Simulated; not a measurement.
Runs of the program on GaAs. The structure is hexagonal, space group P6_3mc (No. 186). Conventional cell: a = 3.994 Å, b = 3.994 Å, c = 6.586 Å, α = 90.00°, β = 90.00°, γ = 120.00°. As (site symmetry 3m) is surrounded by 4 Ga at 2.45 to 2.46 Å. Around Ga (site symmetry 3m) lie 4 As at 2.45 to 2.46 Å. Measurements of this composition are mostly on another form, of space group No. 216.

```csv
task,level,potentials or basis,spin,fixed moment (μB),cell,cutoff (eV),smearing,scf algorithm,kpoints mp grid shift,basis error allowed,other keys,gap on the mesh (eV),pressure (GPa),moment (μB),largest force (eV/Å)
relaxation of cell and atoms,PBEsol+D3(BJ)+ATM,"all-electron LAPW, scalar-relativistic","collinear, antiferromagnetic start",-,relaxed from: atoms moved at random,-,fermi-dirac 0.05 eV,density_mixing,"[0.5, 0.5, 0.5]",0.0005 eV/atom,scf.algorithm = density_mixing; …,1.12,0.0,0.00,-
density of states,PBEsol,all-electron PAW datasets made for the crystal,"collinear, antiferromagnetic start",-,"atoms moved at random, drawn with an rms of 0.1 Å",340,fermi-dirac 0.1 eV,-,-,-,-,0.21,0.1,0.00,1.46
band structure,BLYP,all-electron PAW datasets made for the crystal,"collinear, ferromagnetic start",1.0,"atoms moved at random, drawn with an rms of 0.15 Å",360,fermi-dirac 0.15 eV,-,-,-,-,-,10.1,-,2.28
density of states,PBE,"all-electron LAPW, scalar-relativistic","collinear, ferromagnetic start",-,as given,341,gaussian 0.025 eV,-,-,0.0005 eV/atom,-,(a),2.7,0.00,0.01
```

Alike in all rows: k mesh 8 × 8 × 4.

Estimate the missing entries.

(a) 0.47.

Caveats: the starting moments weren't kept (some runs); the program warned that the printed levels may be off, so bands, gaps and densities of states are rough (some runs); the total moment is fixed, so each spin has its own Fermi level (some runs).

A k mesh can miss the band edges, and the runs leave out spin-orbit coupling on As, Ga.

The runs don't all hold the same shells in valence.

Run times: 4 timed runs behind this (inputs of 4 atoms) needed 97 s to 16 min of wall time each, on 2 threads of Intel Xeon 6975P-C (Granite Rapids). Of these: BLYP band structure, 3.4 min. Launch command of the longest: `dft run input.yaml --threads 2 --pin off --max-ram 5120MiB --backend cpu --events-out ev --progress --plain --runs-dir out`. The hosts were shared, and the program was a development build.
